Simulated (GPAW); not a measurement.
# SnP (Fm-3m) in GPAW: convergence with density grid spacing (A)

Aim: find how far density grid spacing (A) must go before the results for SnP settle, at PBEsol. This setting moves, with any that are tied to it; all else stays.

Everything below comes from runs of GPAW 26.7.0. Logs are shortened: lines on timing, memory, paths and dates and some standing lists are left out, and cuts for length are marked. The log counts tension as positive stress, the text compression.

## (1) The structure

Symmetry: Fm-3m, No. 225, cubic system. Conventional cell: a = 5.559 Å, b = 5.559 Å, c = 5.559 Å, α = 90.00°, β = 90.00°, γ = 90.00°. Sn (site symmetry m-3m) has 6 P at 2.78 Å as nearest neighbours. P (site symmetry m-3m) has 6 Sn at 2.78 Å as nearest neighbours.

The cell comes from a database or a generator and needn't be the stable form of this composition.

## (2) With density grid spacing (A) 0.24

run.py reads:

```python
from ase.dft.bandgap import bandgap
from ase.io import read, write
from ase.units import GPa
from gpaw import GPAW, PW, setup_paths

setup_paths.insert(0, '.')

atoms = read('POSCAR')

calc = GPAW(mode=PW(600),
            h=0.24,
            xc='PBEsol',
            kpts={'size': (8, 8, 8), 'gamma': True},
            occupations={'name': 'fermi-dirac', 'width': 0.05},
            nbands=18,
            convergence={'density': 1e-05, 'energy': 1e-05},
            maxiter=100,
            txt='gpaw.txt')
atoms.calc = calc
energy = atoms.get_potential_energy()
forces = atoms.get_forces()
stress = atoms.get_stress()
calc.write('gs.gpw')
write('result.traj', atoms)
print(f'Energy: {energy:.6f} eV')
print('Forces (eV/A):')
print(forces.round(4))
print('Stress (GPa):', (stress / GPa).round(3))
print('Fermi level:', round(calc.get_fermi_level(), 4), 'eV')
print(f'Gap: {bandgap(calc)[0]:.4f} eV, direct: {bandgap(calc, direct=True)[0]:.4f} eV')
```

POSCAR reads:

```
SnP
1.0
    0.0000000000      2.7793363473      2.7793363473
    2.7793363473      0.0000000000      2.7793363473
    2.7793363473      2.7793363473      0.0000000000
Sn P
1 1
Direct
    0.5000000000      0.5000000000      0.5000000000
    0.0000000000      0.0000000000      0.0000000000
```

Potentials or basis: PAW data sets generated in the run's folder for this functional, pw.

Run with:

```bash
gpaw-setup -f PBEsol P Sn
OMP_NUM_THREADS=1 python run.py
```

It took 11 s on 1 thread of Arm Neoverse V2, shared host; peak memory 0.15 GiB.

Results:

```
Free energy            : -10.3112 eV
Pressure               : -2.2 GPa
Band gap on the k mesh : none (metal or under the smearing width)
```

## (3) With density grid spacing (A) 0.2

Changes to run.py since step 2:

```diff
@@ -10,3 +10,3 @@
 calc = GPAW(mode=PW(600),
-            h=0.24,
+            h=0.2,
             xc='PBEsol',
```

POSCAR is that of step 2.

Potentials or basis: PAW data sets generated in the run's folder for this functional, pw.

Run with:

```bash
gpaw-setup -f PBEsol P Sn
OMP_NUM_THREADS=1 python run.py
```

Run time: 10 s. Hardware: 1 thread of Arm Neoverse V2, shared host; peak memory 0.15 GiB.

What came out:

```
Free energy            : -10.3109 eV
Pressure               : -2.2 GPa
Band gap on the k mesh : none (metal or under the smearing width)
```

## (4) With density grid spacing (A) 0.17

Changes to run.py since step 3:

```diff
@@ -10,3 +10,3 @@
 calc = GPAW(mode=PW(600),
-            h=0.2,
+            h=0.17,
             xc='PBEsol',
```

POSCAR is that of step 3.

Run with:

```bash
gpaw-setup -f PBEsol P Sn
OMP_NUM_THREADS=1 python run.py
```

Run time: 15 s. Hardware: 1 thread of Arm Neoverse V2, shared host; peak memory 0.15 GiB.

What came out:

```yaml
Free_energy: -10.3108 eV
Pressure: -2.2 GPa
Band_gap_on_the_k_mesh: none (metal or under the smearing width)
```

## (5) With density grid spacing (A) 0.15

Changes to run.py since step 4:

```diff
@@ -10,3 +10,3 @@
 calc = GPAW(mode=PW(600),
-            h=0.17,
+            h=0.15,
             xc='PBEsol',
```

POSCAR is that of step 4.

Run with:

```bash
gpaw-setup -f PBEsol P Sn
OMP_NUM_THREADS=1 python run.py
```

It took 19 s on 1 thread of Arm Neoverse V2, shared host; peak memory 0.16 GiB.

The run converged. Its results:

| Quantity | Value |
| --- | --- |
| Free energy | -10.3107 eV |
| Pressure | -2.2 GPa |
| Band gap on the k mesh | none (metal or under the smearing width) |

## (6) With density grid spacing (A) 0.13

Changes to run.py since step 5:

```diff
@@ -10,3 +10,3 @@
 calc = GPAW(mode=PW(600),
-            h=0.15,
+            h=0.13,
             xc='PBEsol',
```

POSCAR is that of step 5.

Potentials or basis: PAW data sets generated in the run's folder for this functional, pw.

Run with:

```bash
gpaw-setup -f PBEsol P Sn
OMP_NUM_THREADS=1 python run.py
```

Wall time 21 s (1 thread of Arm Neoverse V2, shared host); peak memory 0.18 GiB.

Results (log left out):

```yaml
Free_energy: -10.3107 eV
Pressure: -2.2 GPa
Band_gap_on_the_k_mesh: none (metal or under the smearing width)
```

## (7) With density grid spacing (A) 0.11

Changes to run.py since step 6:

```diff
@@ -10,3 +10,3 @@
 calc = GPAW(mode=PW(600),
-            h=0.13,
+            h=0.11,
             xc='PBEsol',
```

POSCAR is that of step 6.

Run with:

```bash
gpaw-setup -f PBEsol P Sn
OMP_NUM_THREADS=1 python run.py
```

It took 34 s on 1 thread of Arm Neoverse V2, shared host; peak memory 0.2 GiB.

It converged, with:

```
Free energy            : -10.3107 eV
Pressure               : -2.2 GPa
Band gap on the k mesh : none (metal or under the smearing width)
```

## (8) With density grid spacing (A) 0.09

Changes to run.py since step 7:

```diff
@@ -10,3 +10,3 @@
 calc = GPAW(mode=PW(600),
-            h=0.11,
+            h=0.09,
             xc='PBEsol',
```

POSCAR is that of step 7.

Potentials or basis: PAW data sets generated in the run's folder for this functional, pw.

Run with:

```bash
gpaw-setup -f PBEsol P Sn
OMP_NUM_THREADS=1 python run.py
```

gpaw.txt:

```text
__  _  _
 | _ |_)|_||  |
 |__||  | ||/\| - 26.7.0

Input parameters:
  mode=PW(ecut=600.0),
  convergence={'density': 1e-05, 'energy': 1e-05},
  h=0.09,
  kpts=MonkhorstPack(size=(8, 8, 8), gamma=True),
  maxiter=100,
  nbands=18,
  occupations=Occupations(name='fermi-dirac', width=0.05),
  xc=XC(name='PBEsol')

Diagonalizing LCAO Hamiltonian
Converting LCAO to pw mode

                Sn

       P

Atoms  # Å, Bohr magnetons
|   | symbol |        x |        y |        z |    initial magnetic moments |
|---|--------|----------|----------|----------|-----------------------------|
| 0 |     Sn | 2.779336 | 2.779336 | 2.779336 | ( 0.0000,  0.0000,  0.0000) |
| 1 |      P | 0.000000 | 0.000000 | 0.000000 | ( 0.0000,  0.0000,  0.0000) |

Unit cell  # Å
| periodic |        x |        y |        z |  lengths |    angles |
|----------|----------|----------|----------|----------|-----------|
|      yes | 0.000000 | 2.779336 | 2.779336 | 3.930575 | 60.000000 |
|      yes | 2.779336 | 0.000000 | 2.779336 | 3.930575 | 60.000000 |
|      yes | 2.779336 | 2.779336 | 0.000000 | 3.930575 | 60.000000 |

Number of symmetries: 48
Symmetry operations  # r_c * U_cc + t_c -> r_c
|    | kind |            matrix            |
|----|------|------------------------------|
|  0 |  σ   |  1, 0, 0,  1, 0,-1,  1,-1, 0 |
|  1 |  C2  |  1, 0, 0,  1,-1, 0,  1, 0,-1 |
|  2 |  E   |  1, 0, 0,  0, 1, 0,  0, 0, 1 |
|  3 |  σ   |  1, 0, 0,  0, 0, 1,  0, 1, 0 |
|  4 |  C4  |  1, 0,-1,  1, 0, 0,  1,-1, 0 |
|  5 |  S6  |  1, 0,-1,  1,-1, 0,  1, 0, 0 |
|  6 |  σ   |  1, 0,-1,  0, 1,-1,  0, 0,-1 |
|  7 |  C3  |  1, 0,-1,  0, 0,-1,  0, 1,-1 |
|  8 |  S6  |  1,-1, 0,  1, 0, 0,  1, 0,-1 |
|  9 |  C4  |  1,-1, 0,  1, 0,-1,  1, 0, 0 |
| 10 |  C3  |  1,-1, 0,  0,-1, 1,  0,-1, 0 |
| 11 |  σ   |  1,-1, 0,  0,-1, 0,  0,-1, 1 |
| 12 |  σ   |  0, 1, 0,  1, 0, 0,  0, 0, 1 |
| 13 |  C4  |  0, 1, 0,  0, 1,-1, -1, 1, 0 |
| 14 |  C3  |  0, 1, 0,  0, 0, 1,  1, 0, 0 |
| 15 |  S6  |  0, 1, 0, -1, 1, 0,  0, 1,-1 |
| 16 |  C2  |  0, 1,-1,  1, 0,-1,  0, 0,-1 |
| 17 |  σ   |  0, 1,-1,  0, 1, 0, -1, 1, 0 |
| 18 |  S4  |  0, 1,-1,  0, 0,-1,  1, 0,-1 |
| 19 |  C4  |  0, 1,-1, -1, 1, 0,  0, 1, 0 |
| 20 |  C3  |  0, 0, 1,  1, 0, 0,  0, 1, 0 |
| 21 |  σ   |  0, 0, 1,  0, 1, 0,  1, 0, 0 |
| 22 |  S6  |  0, 0, 1,  0,-1, 1, -1, 0, 1 |
| 23 |  C4  |  0, 0, 1, -1, 0, 1,  0,-1, 1 |
| 24 |  S4  |  0, 0,-1,  1, 0,-1,  0, 1,-1 |
| 25 |  C3  |  0, 0,-1,  0, 1,-1,  1, 0,-1 |
| 26 |  C2  |  0, 0,-1,  0,-1, 0, -1, 0, 0 |
| 27 |  S6  |  0, 0,-1, -1, 0, 0,  0,-1, 0 |
| 28 |  S4  |  0,-1, 1,  1,-1, 0,  0,-1, 0 |
| 29 |  C4  |  0,-1, 1,  0, 0, 1, -1, 0, 1 |
| 30 |  C2  |  0,-1, 1,  0,-1, 0,  1,-1, 0 |
| 31 |  σ   |  0,-1, 1, -1, 0, 1,  0, 0, 1 |
| 32 |  C3  |  0,-1, 0,  1,-1, 0,  0,-1, 1 |
| 33 |  S6  |  0,-1, 0,  0, 0,-1, -1, 0, 0 |
| 34 |  S4  |  0,-1, 0,  0,-1, 1,  1,-1, 0 |
| 35 |  C2  |  0,-1, 0, -1, 0, 0,  0, 0,-1 |
| 36 |  C2  | -1, 1, 0,  0, 1, 0,  0, 1,-1 |
| 37 |  S6  | -1, 1, 0,  0, 1,-1,  0, 1, 0 |
| 38 |  S4  | -1, 1, 0, -1, 0, 1, -1, 0, 0 |
| 39 |  C3  | -1, 1, 0, -1, 0, 0, -1, 0, 1 |
| 40 |  S6  | -1, 0, 1,  0, 0, 1,  0,-1, 1 |
| 41 |  C2  | -1, 0, 1,  0,-1, 1,  0, 0, 1 |
| 42 |  C3  | -1, 0, 1, -1, 1, 0, -1, 0, 0 |
| 43 |  S4  | -1, 0, 1, -1, 0, 0, -1, 1, 0 |
| 44 |  C2  | -1, 0, 0,  0, 0,-1,  0,-1, 0 |
| 45 |  i   | -1, 0, 0,  0,-1, 0,  0, 0,-1 |
| 46 |  σ   | -1, 0, 0, -1, 1, 0, -1, 0, 1 |
| 47 |  C2  | -1, 0, 0, -1, 0, 1, -1, 1, 0 |

BZ-sampling:
  Number of BZ points: 512
  Number of IBZ points: 29

  Monkhorst-Pack size: [8, 8, 8]
  Monkhorst-Pack shift: [0.0625, 0.0625, 0.0625]

K-points  # in reciprocal-cell coordinates
|     |                                coordinates |     weight |
|-----|--------------------------------------------|------------|
|   0 | (  0.00000000,   0.00000000,   0.00000000) | 0.00195312 |
|   1 | (  0.12500000,   0.12500000,   0.00000000) | 0.01171875 |
|   2 | (  0.12500000,   0.12500000,   0.12500000) | 0.01562500 |
|   3 | (  0.25000000,   0.12500000,   0.12500000) | 0.02343750 |
|   4 | (  0.25000000,   0.25000000,   0.00000000) | 0.01171875 |
|   5 | (  0.25000000,   0.25000000,   0.12500000) | 0.04687500 |
|   6 | (  0.25000000,   0.25000000,   0.25000000) | 0.01562500 |
|   7 | (  0.37500000,   0.25000000,  -0.37500000) | 0.04687500 |
|   8 | (  0.37500000,   0.25000000,   0.12500000) | 0.04687500 |
|   9 | (  0.37500000,   0.25000000,   0.25000000) | 0.04687500 |
| ... |                                            |            |
|  28 | (  0.50000000,   0.50000000,   0.50000000) | 0.00781250 |

Plane wave coefficients: 1459
Cutoff: 600.0 eV

Spin-components: 1 (collinear spins)
Bands:           18
Projectors:      11
Spin-degeneracy: 2
Datatype:        complex128

Parallelization:
  kpt:    1
  domain: 1
  band:   1

Density:
  Valence electrons: 19.0
  Components: 1
  Grid points: [45 45 45]
  Charge: 0.0  # |e|

Potential:
  Grid points: [45 45 45]

species:
  Sn:
    name:    Tin
    Z:       50.0
    valence: 14
    core:    36
    charge:  0.0  # [|e|]
    compensation charges:
      type: gauss
      rc: 0.38  # [Å]
      lmax: 2
    cutoffs:
      filter: 2.23  # [Å]
      core: 2.35  # [Å]
    projectors
    | kind |    occ | energy [eV] | rcut [Å] |
    |------|--------|-------------|----------|
    |   5s |  2.000 |     -10.584 |    1.201 |
    |   5p |  2.000 |      -3.711 |    1.270 |
    |   4d | 10.000 |     -25.798 |    1.185 |
    |    s |        |      16.628 |    1.201 |
    |    p |        |      23.501 |    1.270 |
    |    d |        |       1.413 |    1.185 |

    Using partial waves for Sn as LCAO basis

  P:
    name:    Phosphorus
    Z:       15.0
    valence: 5
    core:    10
    charge:  0.0  # [|e|]
    compensation charges:
      type: gauss
      rc: 0.30  # [Å]
      lmax: 2
    cutoffs:
      filter: 1.69  # [Å]
      core: 1.81  # [Å]
    projectors
    | kind |    occ | energy [eV] | rcut [Å] |
    |------|--------|-------------|----------|
    |   3s |  2.000 |     -13.916 |    0.953 |
    |   3p |  3.000 |      -5.479 |    0.953 |
    |    s |        |      13.296 |    0.953 |
    |    p |        |      21.732 |    0.953 |
    |    d |        |       0.000 |    0.953 |

    Using partial waves for P as LCAO basis

Reference energy: -177222.795088  # eV

eigensolver:
  PPCG
  Converge bands: occupied
  niter=2

density mixing:
  MSR1-Mixer
  Pratt-step length: 0.05
  Maximum mixing coefficient: 0.75
  Old densities: 10
  SVD Regularization: 0.005
  Good broyden scale: 1.0
  Trust region scale: 1.0
  Backstep threshold: 4.0
  History deletion threshold: 6.0
  Fourier metric: weight=20.0, sigma=0.015

occupation numbers:
  Fermi-Dirac:
    width: 0.0500  # eV

poisson solver:
  ecut: 4800.0  # eV

xc functional:
  name: PBEsol with 2 nearest neighbor stencil

convergence criteria:
- Maximum integral of absolute [dens]ity change: 1e-05 electrons / valence electron
- Maximum [total energy] change in last 3 cyles: 1e-05 eV / valence electron
- Maximum integral of absolute [eigenst]ate change: 4e-08 eV^2 / valence electron
maximum number of iterations: 100

SCF iterations
|iter     | |      energy | eigst |  dens |
|---------|-|-------------|-------|-------|
|iter:   1| |  -10.460043 | +0.03 |       |
|iter:   2| |  -10.427458 | -2.32 | -1.29 |
|iter:   3| |  -10.306377 | -2.23 | -1.34 |
|iter:   4| |  -10.306392 | -3.91 | -1.93 |
|iter:   5| |  -10.306507c| -4.42 | -2.40 |
|iter:   6| |  -10.306511c| -6.23 | -3.36 |
|iter:   7| |  -10.306511c| -7.08 | -3.89 |
|iter:   8| |  -10.306511c| -7.89c| -4.79 |
|iter:   9| |  -10.306511c| -8.34c| -5.76c|

Converged in 9 steps
Energy contributions relative to reference atoms: (reference = -177222.795088)

Energy contributions:
  Kinetic:           9.580388
  Coulomb:          -8.815799
  Zero:             -0.055326
  External:          0.000000
  Xc:              -11.011623
  Entropy:          -0.008301
  Spinorbit:         0.000000
  ----------------------------
  Free energy:     -10.310662
  Extrapolated:    -10.306511

dipole moment: (-15.074304, -15.074304, -15.074304)  # |e|*Ang

Fermi level: 7.400
Eigenvalues  # (at kpt = [0.000, 0.000, 0.000])
| band index |      eig [eV] | occ [0-2] |
|------------|---------------|-----------|
|          0 |       -14.041 |     2.000 |
|        ... |               |           |
|          2 |       -14.030 |     2.000 |
|          3 |       -14.030 |     2.000 |
|          4 |       -14.030 |     2.000 |
|          5 |        -5.748 |     2.000 |
|          6 |         5.637 |     2.000 |
|          7 |         6.141 |     2.000 |
[... 8 lines left out ...]
|         16 |        15.704 |     0.000 |
|         17 |        15.704 |     0.000 |

No gap
No difference between direct/indirect transitions

Forces  # eV/Ang
|        x |        y |        z |
|----------|----------|----------|
| -0.00000 |  0.00000 | -0.00000 |  # Sn   0
|  0.00000 | -0.00000 |  0.00000 |  # P    1

Stress tensor  # eV/Ang^3
|         x |         y |         z |
|-----------|-----------|-----------|
|  0.013661 | -0.000000 | -0.000000 |
| -0.000000 |  0.013661 | -0.000000 |
| -0.000000 | -0.000000 |  0.013661 |

# Writing to gs.gpw (mode='')
```

stdout:

```text
Energy: -10.306511 eV
Forces (eV/A):
[[-0.  0. -0.]
 [ 0. -0.  0.]]
Stress (GPa): [ 2.189  2.189  2.189 -0.    -0.    -0.   ]
Fermi level: 7.4005 eV
Gap: 0.0000 eV, direct: 0.0000 eV
```

Wall time 67 s (1 thread of Arm Neoverse V2, shared host); peak memory 0.28 GiB.

What came out:

```
Free energy            : -10.3107 eV
Pressure               : -2.2 GPa
Band gap on the k mesh : none (metal or under the smearing width)
```

## (9) The series at a glance

```csv
density grid spacing (A),"energy less the tightest run, at zero smearing (meV/atom)",SCF cycles,CPU time (s),peak memory (GiB)
0.24,-0.29,9,11,0.15
0.2,-0.14,9,10,0.15
0.17,-0.07,9,15,0.15
0.15,-0.04,9,19,0.16
0.13,-0.02,9,21,0.18
0.11,-0.01,9,33,0.2
0.09,0.00,9,67,0.28
```

Against the tightest run, the energy stays within 1 meV/atom from 0.24 on. The tightest run that finished is the yardstick and may itself not be fully converged.
